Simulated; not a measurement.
**LuVO4: further runs on the relaxed cell**

One table from this session's results is given with a row withheld; the runs are named, their logs left out.

Method: DFT PBE, scalar-relativistic, plane waves, PAW.

2 further runs of the same task are left out: 2 set aside as unsound or not needed.

## Starting point

The structure is tetragonal, space group I4_1/a (No. 88). Conventional cell: a = 5.013 Å, b = 5.013 Å, c = 11.134 Å, α = 90.00°, β = 90.00°, γ = 90.00°. Around Lu (site symmetry -4) lie 8 O at 2.32 to 2.37 Å. V (site symmetry -4) is surrounded by 4 O at 1.74 Å. Around O (site symmetry 1) lie 1 V at 1.74 Å and 2 Lu at 2.32 to 2.37 Å.

Structure file:

```xyz
12
Lattice="-2.5067 2.5067 5.5671 2.5067 -2.5067 5.5671 2.5067 2.5067 -5.5671" Properties=species:S:1:pos:R:3 pbc="T T T"
Lu    0.0000    0.0000    5.5671
Lu    2.5067    0.0000    2.7835
V     0.0000    0.0000    0.0000
V     0.0000    2.5067    2.7835
O     1.2203    1.7611    6.4635
O     0.7456    1.2203    3.6800
O     1.7611    1.2864   -1.8871
O     1.2864    0.7456    0.8964
O     1.2203   -0.7456    7.4542
O     0.7456    3.7271   -0.8964
O     1.7611   -1.2203    4.6707
O     1.2864    3.2523    1.8871
```

It goes back to an entry of the Materials Project, which need not be the stable form.

It is the result of an earlier relaxation at this level (volume 11.66 Å³/atom; gap on the mesh: 2.54 eV).

Set-up of the first run:

input.yaml reads:

```yaml
crystal:
  lattice:
    - [-2.4814131575, 2.4814131575, 5.5108609719]
    - [2.4814131575, -2.4814131575, 5.5108609719]
    - [2.4814131575, 2.4814131575, -5.5108609719]
  atoms:
    - { symbol: Lu, position: [0.5, 0.5, 0.0] }
    - { symbol: Lu, position: [0.25, 0.75, 0.5] }
    - { symbol: V, position: [0.0, 0.0, 0.0] }
    - { symbol: V, position: [0.75, 0.25, 0.5] }
    - { symbol: O, position: [0.9317902641, 0.8239196825, 0.5946875136] }
    - { symbol: O, position: [0.5739196825, 0.4792321689, 0.3921294183] }
    - { symbol: O, position: [0.0871027506, 0.1817902641, 0.6078705817] }
    - { symbol: O, position: [0.2292321689, 0.3371027506, 0.4053124864] }
    - { symbol: O, position: [0.5207678311, 0.9128972494, 0.0946875136] }
    - { symbol: O, position: [0.6628972494, 0.0682097359, 0.8921294183] }
    - { symbol: O, position: [0.1760803175, 0.7707678311, 0.1078705817] }
    - { symbol: O, position: [0.8182097359, 0.4260803175, 0.9053124864] }
basis:
  ecutwfc: 420
kpoints:
  mp_grid: { grid: [6, 6, 6] }
hamiltonian:
  xc: pbe
scf:
  occupations: { method: gaussian, width: 0.02 }
output:
  forces: true
  stress: true
  eigenvalues: true
  write_density: true
  write_potential: true
  elf: true
  volumetric_format: npy
relax:
  adjacent_minimum: "off"
  f_tol: 0.01
  max_steps: 30
  cell: { stress_tol: 0.1, fix: [volume] }
```

Run with:

```sh
> dft run input.yaml --threads 4 --pin off --max-ram 10240MiB --backend cpu --events-out ev --progress --plain --runs-dir out
```

Among the steps run: Volume × 0.97; Point at V/V0 = 1.03; Point at V/V0 = 0.94; Volume × 1.06; Volume × 0.91; The cell scaled to 1.10 of its volume; The cell scaled to 0.88 of its volume.

One of the session's tables, all rows but one given; the rest of the session is left out.

It belongs to the step «Energy against volume». 

| volume (Å³/atom) | energy above the lowest point (meV/atom) | pressure (GPa) | gap on the mesh (eV) |
| --- | --- | --- | --- |
| 10.261 | 96.0 | 24.64 | 2.59 |
| 10.611 | 50.8 | 16.92 | 2.57 |
| 10.961 | 21.3 | 10.35 | 2.56 |
| 11.311 | 5.0 | 4.74 | 2.55 |
| 11.661 | 0.0 | -0.03 | 2.54 |
| 12.011 | 4.6 | -4.03 | 2.53 |
| 12.360 | ? | ? | ? |
| 12.827 | 44.1 | -10.89 | 2.52 |

Q: Estimate the row for volume (Å³/atom) = 12.360 from the others.

Worked estimate for «energy above the lowest point (meV/atom)». A straight line through the neighbours (12.011, 4.6) and (12.827, 44.1) gives 4.6 + (44.1 − 4.6) × (12.360 − 12.011) / (12.827 − 12.011) = 21.5; a parabola fitted to 3 rows on both sides gives 16.6.

**Answer.** energy above the lowest point (meV/atom): 17.2; pressure (GPa): -7.41; gap on the mesh (eV): 2.52. In «energy above the lowest point (meV/atom)» the line misses by +4.3 and the parabola by -0.6.

Wall times with 12 atoms in the input, where recorded: PBE cell relaxation, 30 s; PBE fixed-volume relaxation (7 runs), 44 to 64 s each. They ran on 4 threads of Arm Neoverse V1. The times give a sense of scale, and aren't a controlled comparison. The hosts were shared, so the times are rough. The program was a development build.
